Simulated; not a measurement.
**NiI2 (R-3m): the held moment from field and pressure**

Geometry: a structure as deposited in COD (the entry's cell lengths or inner coordinates differ somewhat from later room-temperature determinations); nothing is relaxed.

Functional, mesh and filling: PBE, 10×10×10 k mesh, Fermi–Dirac smearing of 0.1 eV. PAW means the program on its default frozen-core files. Site moments are integrated in spheres about the atoms.

The run was typed so:

```yaml
crystal:
  lattice:
    - [1.946, 1.1235236238, 6.5446666667]
    - [-1.946, 1.1235236238, 6.5446666667]
    - [0.0, -2.2470472477, 6.5446666667]
  atoms:
    - { symbol: Ni, position: [0.0, 0.0, 0.0], spin: 1.5 }
    - { symbol: I, position: [0.25, 0.25, 0.25] }
    - { symbol: I, position: [0.75, 0.75, 0.75] }
magnetization:
  spin_polarized: true
kpoints:
  mp_grid: { grid: [10, 10, 10] }
scf:
  occupations: { method: fermi_dirac, width: 0.1 }
  lower_state_search: "off"
hamiltonian:
  xc: pbe
  pseudopotentials: { kind: paw }
output:
  forces: true
  stress: true
  eigenvalues: true
  populations: true
  dos: { projected: true, de: 0.1, e_range: [-8, 5] }
  write_density: true
  write_potential: true
  elf: true
  volumetric_format: npy
```

Command: `dft run input.yaml --threads 2 --pin off --max-ram 6144MiB --backend cpu --events-out ev --progress --plain --runs-dir out`

The free run ends with 1.88 μB per cell. Further runs hold the cell's moment M by two Fermi levels; B is half their difference over μB, positive where the field raises M. Some of them:

```tsv
M (μB/cell)	B (T)	ΔF over the free run (meV/cell)	pressure (GPa)
0.38	-1514	210.1	-2.1
1.69	-1826	11.6	-0.6
2.44	31574	713.7	0.1
```

Question: Another run of the series gave B (T) = 26888, ΔF over the free run (meV/cell) = 233.6, pressure (GPa) = -0.1. Which moment was held?
A. 0.75
B. 1.13
C. 2.16
D. 1.50

Answer: C. M (μB/cell) = 2.16.

Question: Another run of the series gave B (T) = -2644, ΔF over the free run (meV/cell) = 36.7, pressure (GPa) = -0.9. Which moment was held?
A. 0.75
B. 1.50
C. 2.16
D. 1.13

Answer: B. M (μB/cell) = 1.50.

The whole series:

```json
{"M (μB/cell)": "0.38", "B (T)": "-1514", "ΔF over the free run (meV/cell)": "210.1", "pressure (GPa)": "-2.1"}
{"M (μB/cell)": "0.75", "B (T)": "-2628", "ΔF over the free run (meV/cell)": "164.9", "pressure (GPa)": "-1.9"}
{"M (μB/cell)": "1.13", "B (T)": "-3108", "ΔF over the free run (meV/cell)": "100.3", "pressure (GPa)": "-1.4"}
{"M (μB/cell)": "1.50", "B (T)": "-2644", "ΔF over the free run (meV/cell)": "36.7", "pressure (GPa)": "-0.9"}
{"M (μB/cell)": "1.69", "B (T)": "-1826", "ΔF over the free run (meV/cell)": "11.6", "pressure (GPa)": "-0.6"}
{"M (μB/cell)": "2.16", "B (T)": "26888", "ΔF over the free run (meV/cell)": "233.6", "pressure (GPa)": "-0.1"}
{"M (μB/cell)": "2.44", "B (T)": "31574", "ΔF over the free run (meV/cell)": "713.7", "pressure (GPa)": "0.1"}
```

The runs typed with the search for lower states off end where their start leads. Spin–orbit coupling is left out although heavy atoms are present. These are results for the start and cell typed. The real compound can order otherwise, in a larger cell, or not at all, since semilocal functionals at zero temperature often overstate magnetism.

Run times: 8 timed runs behind this (inputs of 3 atoms) took 45 s to 2.2 min of wall time each (median 82 s), on 2 threads of Arm Neoverse N1. The hosts were shared, and the program was a development build.
